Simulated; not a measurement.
The cell is COD entry 1011332, as deposited and not checked against the literature; nothing was relaxed. It is an old determination, and later ones may differ. The listed cell was then made from it by scaling, straining or moving an atom.

CdCl$_{2}$: DFT, PBEsol, PAW with the program's default frozen-core files, scalar-relativistic. What sets it apart from a plain run of this crystal: volume scaled by 1.01.

Command: `dft run input.yaml --threads 1 --pin off --max-ram 4096MiB --backend cpu --events-out ev --progress --plain --runs-dir out` The run took 4.7 s on 1 thread of Intel(R) Xeon(R) 6975P-C (Granite Rapids), on a shared host, peak memory 0.49 GiB.

```yaml
crystal:
  lattice:
    - [1.9331290115, 1.1160925552, 5.838544134]
    - [-1.9331290115, 1.1160925552, 5.838544134]
    - [0.0, -2.2321851103, 5.838544134]
  atoms:
    - { symbol: Cd, position: [0.0, 0.0, 0.0] }
    - { symbol: Cl, position: [0.75, 0.75, 0.75] }
    - { symbol: Cl, position: [0.25, 0.25, 0.25] }
kpoints:
  mp_grid: { grid: [8, 8, 8] }
scf:
  occupations: { method: fermi_dirac, width: 0.02 }
hamiltonian:
  xc: pbesol
  pseudopotentials: { kind: paw }
output:
  forces: true
  stress: true
  eigenvalues: true
  efg: { contact_densities: true }
  write_density: true
  write_potential: true
  elf: true
  volumetric_format: npy
```

Output (standing set-up lines are left out):

```
basis.fft_grid_basis auto: the FFT boxes are laid along the combinations [[1, -1, 0], [0, 1, 0], [0, -1, 1]] of the cell's own vectors, 3.866, 6.251 and 3.866 Å long. The dense box has 27×45×27 points. Along the cell's own vectors, as sized, it would have 45×45×45, 2.78 times as many. Of the 12 symmetry operations that the crystal satisfies within crystal.symmetry.tolerance (time reversal apart; of a slab, those that keep its plane) the dense box along the cell's own vectors carries 12, and the one as laid loses 8 of those. basis.fft_grid_basis: typed keeps the cell's own vectors: state it where this run's energies or levels are differenced outside the engine with another run's, or held beside a run that keeps those vectors. Those combinations have planes normal to reciprocal vector 3, as the cell's own vectors have. Each planar average written beside output.write_density, output.write_potential has a row for each plane of the box: 27. The volumetric files lie along those combinations, not along the cell's own vectors: a cube or XSF file states them, and fields.json those of NumPy files.
Crystal: 3 atoms, lattice volume = 75.582 Å³
Basis set: ecut = 420 eV, 1483 PW (Γ), FFT grids on a1−a2, a2, −a2+a3, exchange–correlation on 54×90×54 points (8 copies of the dense FFT grid, shifted against one another)
SCF iter   1: F=—  HF=-10308.916677 eV  |F-HF|=—  |Δ(HF+E_count)|=         —  Δρ=5.11e-3  dr2=2.56e-2  ethr=1.77e-3  ⟨swp⟩=6.1  Hψ=6302  notcnv=0
preconditioner: auto → Resta (q_TF=auto, 2.388 Å⁻¹)  ε∞=4.1  [insulator: Δε(μ)=3.164 eV  Ē_g=12.445 eV  σ=0.020 eV  W_gap=1.00  n_scr=22 (ndim 8)  ℏωp=21.8 eV  f_vac=0.125  D(μ)=0.00/eV (n_scr^D=0)  ε∞_Penn≈4.1]
SCF iter   2: F=—  HF=-10308.909919 eV  |F-HF|=—  |Δ(HF+E_count)|=   6.76e-3  Δρ=1.90e-3  dr2=3.71e-3  ethr=7.54e-5  ⟨swp⟩=2.8  Hψ=2844  notcnv=0
SCF iter   3: F=—  HF=-10308.909040 eV  |F-HF|=—  |Δ(HF+E_count)|=   8.78e-4  Δρ=4.75e-4  dr2=1.20e-4  ethr=1.09e-5  ⟨swp⟩=2.0  Hψ=2052  notcnv=0
SCF iter   4: F=—  HF=-10308.909085 eV  |F-HF|=—  |Δ(HF+E_count)|=   4.43e-5  Δρ=1.74e-4  dr2=2.20e-5  ethr=3.53e-7  ⟨swp⟩=2.5  Hψ=2184  notcnv=0
SCF iter   5: F=—  HF=-10308.909089 eV  |F-HF|=—  |Δ(HF+E_count)|=   4.71e-6  Δρ=3.81e-5  dr2=1.21e-6  ethr=6.48e-8  ⟨swp⟩=2.0  Hψ=2073  notcnv=0
SCF iter   6: F=—  HF=-10308.909092 eV  |F-HF|=—  |Δ(HF+E_count)|=   2.14e-6  Δρ=9.70e-6  dr2=1.32e-7  ethr=2.94e-10  ⟨swp⟩=10.6  Hψ=10158  notcnv=0
SCF iter   7: F=-10308.909092 eV  HF=-10308.909092 eV  |F-HF|=4.92e-9  |Δ(HF+E_count)|=   5.98e-8  Δρ=2.39e-6  dr2=6.84e-9  ethr=2.94e-10  ⟨swp⟩=8.8  Hψ=8335  notcnv=0
SCF 1 converged in 7 iterations: F = -10308.909092 eV  dr2 = 6.84e-9
  greatest PAW one-centre occupation: 1.000 electrons in one spin orbital (limit 2), on the Cd atom at site 0 (counted from 0), in its partial waves of l = 0
SCF converged after 7 iterations
Free energy (F): -10308.909092 eV
Harris-Foulkes:  -10308.909092 eV  (|F-HF|=4.92e-9)
Internal energy: -10308.909092 eV  (E = F + TS)
E sigma→0 (E₀):  -10308.909092 eV
Fermi energy:    5.343133 eV
--- Per-component energies (eV) ---
  E_band       = -573.460249
  E_kinetic    = 824.372651
  E_local      = -4995.306740  (includes V_loc(G=0)·N_el)
  E_nonlocal   = 96.503360
  E_hartree    = 2249.597563
  E_xc         = -385.431228
  E_vxc        = -461.156174  (∫ρ·V_xc dr)
  E_paw        = -5299.184464  (= ΣΔE_a)
  E_vpaw       = -537.073389  (= ΣTr[D̂ρ^β])
  E_aug_tail   = 0.000199  (compensation charges beyond the density's cutoff)
  E_ewald      = -2799.959257
  E_core_change = 0.498824  (= ΣΔE_core)
  E_smearing   = -0.000000  (= −TS)
  E_closure    = 0.000000  (closes the sum)
  Σ components = -10308.909092   (vs F -10308.909092, Δ=0.00e0)
--- Forces (eV/Å), atoms counted from 1 ---
  atom   1  Cd    -0.00000000     0.00000000     0.00000000
  atom   2  Cl     0.00000000    -0.00000000    -0.38335910
  atom   3  Cl     0.00000000     0.00000000     0.38335910
  max |Σ_I F_I| component: 3.29e-31 eV/Å
--- Stress (GPa, compression-positive) ---
       -2.016637       0.000000       0.000000
        0.000000      -2.016637       0.000000
        0.000000       0.000000      -1.609467
  P = ⅓ Tr σ = -1.8809 GPa (-18.809 kbar)
--- PAW observables at the nuclei: V_zz in 10²¹ V/m², potentials from the cell's mean, atoms counted from 1 ---
  atom   1  Cd V_zz =    +1.753653   η = 0.0000   by run symmetry: allowed
            electrostatic potential = -7701.775734 V   contact ρ = 1034339.093487 e/Å³
  atom   2  Cl V_zz =    -2.832347   η = 0.0000   by run symmetry: allowed
            electrostatic potential = -1774.683702 V   contact ρ = 24019.608769 e/Å³
  atom   3  Cl V_zz =    -2.832347   η = 0.0000   by run symmetry: allowed
            electrostatic potential = -1774.683702 V   contact ρ = 24019.608769 e/Å³
--- Band table (eV; the first three rows and the last of 65) ---
  k-point 0: bands = ["-96.3657", "-57.4812", "-57.4778", "-57.4778", "-9.9903", "-9.2747", "-2.8136", "-2.8136", "-2.6650", "-2.4160", "-2.4160", "0.6398", "3.0765", "3.0765", "3.4709", "3.4709", "3.5010", "6.9271", "9.6782", "12.5653", "12.5653"]
  k-point 1: bands = ["-96.3657", "-57.4812", "-57.4780", "-57.4779", "-9.9223", "-9.2804", "-2.7852", "-2.7675", "-2.6219", "-2.4300", "-2.4177", "0.6765", "2.6174", "2.9697", "3.0791", "3.4375", "3.5458", "7.4511", "10.1783", "11.8901", "12.7959"]
  k-point 2: bands = ["-96.3657", "-57.4812", "-57.4785", "-57.4780", "-9.7483", "-9.2961", "-2.7342", "-2.6818", "-2.4987", "-2.4585", "-2.3983", "0.7266", "1.8988", "2.3958", "2.6951", "3.3827", "3.4306", "8.2705", "10.8086", "11.7521", "13.2462"]
  k-point 64: bands = ["-96.3657", "-57.4812", "-57.4778", "-57.4778", "-9.8083", "-9.4948", "-2.8099", "-2.8099", "-2.6080", "-2.4156", "-2.4156", "1.2131", "2.3424", "2.9379", "2.9379", "3.5993", "3.5993", "8.0717", "9.7218", "12.8791", "12.8791"]
```
